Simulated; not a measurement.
Input and command of a calculation (plane waves; scalar-relativistic PAW potentials unless the input names others):

```yaml
crystal:
  lattice:
    - [0.0, 2.702316041, 4.0534740615]
    - [2.702316041, 0.0, 4.0534740615]
    - [2.702316041, 2.702316041, 0.0]
  atoms:
    - { symbol: In, position: [0.0, 0.0, 0.0] }
    - { symbol: As, position: [0.75, 0.75, 0.75] }
basis:
  ecutwfc: 420
kpoints:
  mp_grid: { grid: [18, 18, 18] }
hamiltonian:
  xc: pbe
scf:
  occupations: { method: fixed }
  max_iter: 100
output:
  forces: true
  eigenvalues: true
  stress: true
```

```bash
dft run input.yaml --threads 1 --pin off --max-ram 2560MiB --backend cpu --events-out ev --progress --plain --runs-dir out
```

Abridged log:
```
Pseudopotentials: kind: paw
Pseudopotential: In, paw, valence charge 13, recommended cutoff 420 eV (normal)
Pseudopotential: As, paw, valence charge 15, recommended cutoff 420 eV (normal)
Functional definition: PBE
Crystal: 2 atoms, lattice volume = 59.201 Å³
Basis set: ecut = 420 eV, 1153 PW (Γ), exchange–correlation on 72×72×54 points (8 copies of the dense FFT grid, shifted against one another)
Bands: 18, of which v1, the nominal top of the filled ones, is band 14 counted from 1 (13 counted from 0)
Symmetry: 8 space group operations
Space group: I-4m2 (ITA 119), of the structure as read, at distance tolerance 3.9e-5 Å
k-points: 480 of 5832 (time reversal used)
Initial density: superposition of atomic densities (neutral atoms: chi_scale 0, normalization atom), corrected by the library's trained network
Initial wavefunctions: pseudopotential atomic-orbital guess
Functional: x = pbe(κ = 0.804, μ = 0.21951497), c = pbe(β = 0.06672455)
SCF iter   1: F=—  HF=-10453.638399 eV  |F-HF|=—  |Δ(HF+E_count)|=         —  Δρ=2.42e-3  dr2=8.36e-3  ethr=1.77e-3  ⟨swp⟩=5.0  Hψ=35646  notcnv=0  defer=952
SCF iter   2: F=—  HF=-10453.636345 eV  |F-HF|=—  |Δ(HF+E_count)|=   2.05e-3  Δρ=1.05e-3  dr2=9.67e-4  ethr=2.99e-5  ⟨swp⟩=3.9  Hψ=20657  notcnv=0  defer=959
SCF iter   3: F=—  HF=-10453.636227 eV  |F-HF|=—  |Δ(HF+E_count)|=   1.18e-4  Δρ=4.86e-4  dr2=1.28e-4  ethr=3.46e-6  ⟨swp⟩=2.0  Hψ=16322  notcnv=0  defer=958
SCF iter   4: F=—  HF=-10453.636389 eV  |F-HF|=—  |Δ(HF+E_count)|=   1.62e-4  Δρ=1.62e-4  dr2=1.40e-5  ethr=4.57e-7  ⟨swp⟩=2.0  Hψ=13922  notcnv=0  defer=958
SCF iter   5: F=—  HF=-10453.636400 eV  |F-HF|=—  |Δ(HF+E_count)|=   1.03e-5  Δρ=3.35e-5  dr2=6.31e-7  ethr=5.02e-8  ⟨swp⟩=2.0  Hψ=12954  notcnv=0  defer=19
SCF iter   6: F=-10453.636401 eV  HF=-10453.636401 eV  |F-HF|=5.73e-8  |Δ(HF+E_count)|=   1.15e-6  Δρ=8.95e-6  dr2=3.44e-8  ethr=3.57e-10  ⟨swp⟩=7.1  Hψ=42996  notcnv=0
SCF 1 converged in 6 iterations: F = -10453.636401 eV  dr2 = 3.44e-8
SCF converged after 6 iterations
Free energy (F): -10453.636401 eV
Harris-Foulkes:  -10453.636401 eV  (|F-HF|=5.73e-8)
Internal energy: -10453.636401 eV  (E = F + TS)
E sigma→0 (E₀):  -10453.636401 eV
Fermi energy:    7.935968 eV
--- Forces (eV/Å), atoms counted from 1 ---
  atom   1  In     0.00000000     0.00000000     0.00000000
  atom   2  As     0.00000000     0.00000000     0.00000000
--- Stress (GPa, compression-positive) ---
        3.531796       0.000000       0.000000
        0.000000       3.531796       0.000000
        0.000000       0.000000      -9.458204
  P = ⅓ Tr σ = -0.7982 GPa (-7.982 kbar)
```

What should be changed?

The fault is fixed occupations on a metal: they fill the same number of bands at every k-point, while the true filling differs from point to point (scf.occupations: {"method": "gaussian", "width": 0.15} → {"method": "fixed"}, the first being the value of the sound run). Setting it back cures it. The log, from which this was withheld above, says: «WARN: a fill by count may have filled part of one level: at k-index 0 the highest filled band, 7.869147 eV, and the lowest empty band, 7.869147 eV, stand 7.105e-15 eV apart, within the solve's uncertainty, 3.162e-4 eV. If they are one level, whatever splits it, however little, can move the result. A smearing (`scf.occupations.method` with a `width`) well over the split that the run's distortions make …» The run converged all the same, with an energy at zero smearing 5.41 meV/atom above the reference's, pressure -0.80 GPa, largest force 0.000 eV/Å, no gap on the mesh, so convergence alone doesn't show that an input is right. A reference run from the same start on usual settings converged with pressure -0.96 GPa, largest force 0.000 eV/Å, no gap on the mesh.

The run took 23 s on 1 thread of AMD EPYC 9R45 96-Core Processor (Zen 5) (shared host), peak memory 0.81 GiB.